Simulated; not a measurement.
## SbAs: enthalpy against pressure

SbAs, R3m, a = 4.104 Å, c = 11.025 Å. The structure is a Materials Project entry; whether it is the stable form wasn't checked. The program: PBE, PAW, 420 eV, Γ-centred 12×12×12 mesh on 2 atoms, Gaussian smearing 0.10 eV; no spin polarisation. Cell and atoms are relaxed at each pressure, and no other structure is tried, so the rows at high pressure may lie past a change of phase. y is the enthalpy over the state at zero pressure; there V0 = 26.798 Å³/atom. The pressures are the targets, met within 0.05 GPa.

```
P (GPa) y (eV/atom)
   -1.0      -0.1701
    0.0       0.0000
    1.0       0.1649
    4.0       0.6381
   12.0            ?
   25.0       3.4985
   50.0       6.4091
   90.0      10.3282
```

Problem. Fit y = c1 P + c2 P² + c3 P³ to the other rows, say what c1 and c2 mean, and predict the missing value.

Solution. Least squares on the rows shown. y = 0.15588 P − 0.00067963 P² + 2.4752×10⁻⁶ P³. Since dH/dP = V, c1 is V0: 0.15588 eV/GPa × 160.2 = 24.972 Å³ against 26.798; c2 = −V0/(2B0) gives B0 = 115 GPa, where a Birch–Murnaghan fit to the volumes of the same runs (not shown) gives 37 GPa. The volume falls by 45 % over the range, most steeply at the start, which a cubic can't follow: here c1 isn't V0 and c2 doesn't give B0. With a term in P⁴ added, the coefficient of P becomes 0.1653, 6 % more, which shows how far this figure hangs on the form. At P = 12.0 the fit asked for gives 1.7770 eV/atom. The run gave 1.8011 eV/atom, so the fit is 0.0241 eV/atom too low, within twice the rms miss on the fitted rows (0.0135 eV/atom).

The mesh isn't the same in all rows (12×12×12, 15×15×15).

Cost: 8 of the runs behind this (inputs of 2 atoms) needed 32 s to 2.3 min of wall time each (median 69 s), on one thread (processor not recorded). Among them: PBE cell relaxation, 2.3 min. The program was a development build.
